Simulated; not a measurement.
ErZn:

```
CELL_PARAMETERS angstrom
3.50790 0.00000 0.00000
0.00000 3.50790 0.00000
0.00000 0.00000 3.50790
ATOMIC_POSITIONS crystal
Er 0.00000 0.00000 0.00000
Zn 0.50000 0.50000 0.50000
```

The cell comes from a database or a generator and needn't be the stable form of this composition.

Alike in all runs: program unnamed; functional PBEsol; potentials or basis built-in PAW; cutoff 420 eV (not typed: the program's choice for these potentials); k mesh 8 × 8 × 8; occupations fermi-dirac, width 0.05 eV.

Starts and where they ended:

```csv
start,free energy over the lowest (meV/atom),net moment (μB),site or absolute moments (μB),gap
"collinear spin, ferromagnetic start of up to 4.5 μB",0.0,2.48,Er +2.50; Zn -0.01,none (metal or under the smearing width)
no spin polarisation,564.9,-,-,none (metal or under the smearing width)
"collinear spin, ferromagnetic start of up to 3 μB",0.0,2.48,Er +2.50; Zn -0.01,none (metal or under the smearing width)
"collinear spin, random start of up to 2.28 μB",0.0,-2.48,Er -2.50; Zn +0.01,none (metal or under the smearing width)
```

Allowing spin polarisation gains 565 meV/atom. A still lower state may exist.

Caveats: without U or exact exchange the f levels are misplaced, which can close gaps and shift moments and volumes; the magnetic or orbital state may not be the lowest (some runs); spin-orbit coupling is left out, which moves the levels of the heavy elements (some runs).

Cost: 4 timed runs behind this (PBEsol single point; inputs of 2 atoms) took 0.99 to 11 s of wall time each, on 2 threads of Intel Xeon Platinum 8559C (Emerald Rapids). Launch command: `dft run input.yaml --threads 2 --pin off --max-ram 5632MiB --backend cpu --events-out ev --progress --plain --runs-dir out`. The hosts were shared, so the times are rough. The program was a development build.
